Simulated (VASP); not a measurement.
Crystal: YRh.

```
Rh Y
1.0
     3.40700    0.00000    0.00000
     0.00000    3.40700    0.00000
     0.00000    0.00000    3.40700
Rh Y
1 1
Direct
  0.00000 0.00000 0.00000
  0.50000 0.50000 0.50000
```

```yaml
Program: VASP 6.6.1
Task: single point
Functional: PBE
Potentials_or_basis: VASP PAW PBE potentials, release 64 (Rh_pv, Y_sv)
Cutoff: 520 eV
k_mesh: 8 × 8 × 8
Occupations: fermi-dirac, width 0.05 eV
Spin: no spin polarisation
```

On this cell: pressure 2.7 GPa; largest force zero by symmetry; band gap on the k mesh none (metal or under the smearing width).

The same run follows on a disturbed copy (atoms moved at random, drawn with an rms of 0.05 Å):

```
CELL_PARAMETERS angstrom
3.40700 0.00000 0.00000
0.00000 3.40700 0.00000
0.00000 0.00000 3.40700
ATOMIC_POSITIONS crystal
Rh 0.99611 0.98688 0.00742
Y 0.49327 0.49269 0.49225
```

Problem. What changes?

Solution. The energy (extrapolated to zero smearing) moves by +3.0 meV/atom; pressure 2.8 GPa; largest force 0.214 eV/Å; band gap on the k mesh none (metal or under the smearing width).

Forces in eV/Å, atoms in the order of the input:
```
Rh  -0.037  0.076 -0.196
Y    0.037 -0.076  0.196
```

Stress tensor (GPa, compression positive):
```
 2.83 -0.01  0.02
-0.01  2.82 -0.03
 0.02 -0.03  2.71
```

Run times: of two timed runs behind this (PBE single point; inputs of 2 atoms), the shorter took 22 s of wall time and the longer 2.2 min, on one MPI rank of AMD EPYC 9R45 (Zen 5). Launch command: `mpirun -np 1 vasp_std > vasp.out`. The hosts were shared with other jobs.
